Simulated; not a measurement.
Crystal: Ag2S.

```
Ag S
1.0
     0.00000    3.12399    3.12399
     3.12399    0.00000    3.12399
     3.12399    3.12399    0.00000
Ag S
2 1
Direct
  0.25000 0.25000 0.25000
  0.75000 0.75000 0.75000
  0.00000 0.00000 0.00000
```

The cell is a database's computed one.

```yaml
Program: an electronic-structure code
Task: single point
Functional: PBE
Potentials_or_basis: built-in PAW
Cutoff: "420 eV (not typed: the program's choice for these potentials)"
k_mesh: 7 × 7 × 7
Occupations: fermi-dirac, width 0.05 eV
Spin: no spin polarisation
```

On this cell: pressure -0.3 GPa; largest force zero by symmetry; band gap on the k mesh none (metal or under the smearing width).

The same run follows on a disturbed copy (atoms moved at random, drawn with an rms of 0.05 Å):

```
CELL_PARAMETERS angstrom
0.00000 3.12399 3.12399
3.12399 0.00000 3.12399
3.12399 3.12399 0.00000
ATOMIC_POSITIONS crystal
Ag 0.24534 0.24263 0.25222
Ag 0.75005 0.74357 0.74114
S 0.98717 0.99618 0.00882
```

Problem. What does the disturbed cell give?

Solution. The energy (extrapolated to zero smearing) moves by +0.1 meV/atom; pressure -0.3 GPa; largest force 0.052 eV/Å; band gap on the k mesh none (metal or under the smearing width).

Forces on the atoms (eV/Å):
```
Ag  -0.041 -0.023  0.021
Ag   0.025  0.029 -0.019
S    0.016 -0.006 -0.002
```

Stress tensor (GPa, compression positive):
```
-0.32  0.12 -0.17
 0.12 -0.27 -0.20
-0.17 -0.20 -0.29
```

Time and hardware: of two timed runs behind this (PBE single point; inputs of 3 atoms), the shorter took 3.4 s of wall time and the longer 26 s, on one thread of Intel Xeon at 2.3 GHz. Launch command: `dft run input.yaml --threads 1 --pin off --max-ram 3584MiB --backend cpu --events-out ev --progress --plain --runs-dir out`. The hosts were shared, so the times are rough. The program was a development build.
